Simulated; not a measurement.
Crystal: ThIr5.

```
Th Ir
1.0
     5.31500    0.00000    0.00000
    -2.65750    4.60293    0.00000
     0.00000    0.00000    4.28800
Th Ir
1 5
Direct
  0.00000 0.00000 0.00000
  0.00000 0.50000 0.50000
  0.50000 0.50000 0.50000
  0.50000 0.00000 0.50000
  0.66667 0.33333 0.00000
  0.33333 0.66667 0.00000
```

| Property | Result |
| --- | --- |
| Program | unnamed code |
| Task | single point |
| Functional | PBE |
| Potentials or basis | built-in PAW |
| Cutoff | 420 eV (not typed: the program's choice for these potentials) |
| k mesh | 6 × 6 × 6 |
| Occupations | fermi-dirac, width 0.05 eV |
| Spin | no spin polarisation |

On this cell: pressure 6.5 GPa; largest force under 0.003 eV/Å; band gap on the k mesh none (metal or under the smearing width).

The same run follows on a disturbed copy (atoms moved at random, drawn with an rms of 0.05 Å):

```
CELL_PARAMETERS angstrom
5.31500 0.00000 0.00000
-2.65750 4.60293 0.00000
0.00000 0.00000 4.28800
ATOMIC_POSITIONS crystal
Th 0.00161 0.99519 0.98893
Ir 0.99684 0.50902 0.49513
Ir 0.50127 0.49350 0.50438
Ir 0.49073 0.00003 0.50333
Ir 0.66662 0.32511 0.99642
Ir 0.33606 0.66959 0.99636
```

Q: What changes?

A: The energy (extrapolated to zero smearing) moves by +10.4 meV/atom; pressure 7.0 GPa; largest force 0.949 eV/Å; band gap on the k mesh none (metal or under the smearing width).

Forces in eV/Å, atoms in the order of the input:
```
Th  -0.172  0.124  0.141
Ir   0.559 -0.060 -0.013
Ir  -0.716  0.404 -0.473
Ir   0.314 -0.397 -0.487
Ir  -0.035  0.186  0.448
Ir   0.050 -0.257  0.384
```

Stress tensor (GPa, compression positive):
```
 5.37 -0.05  0.07
-0.05  5.34  0.02
 0.07  0.02 10.30
```

Caveats: spin-orbit coupling is left out, which moves the levels of the heavy elements.

Cost: of two timed runs behind this (PBE single point; inputs of 6 atoms), the shorter took 4.9 s of wall time and the longer 31 s, on 2 threads of Arm Neoverse V1. Launch command: `dft run input.yaml --threads 2 --pin off --max-ram 5120MiB --backend cpu --events-out ev --progress --plain --runs-dir out`. The hosts were shared with other jobs. The program was a development build.
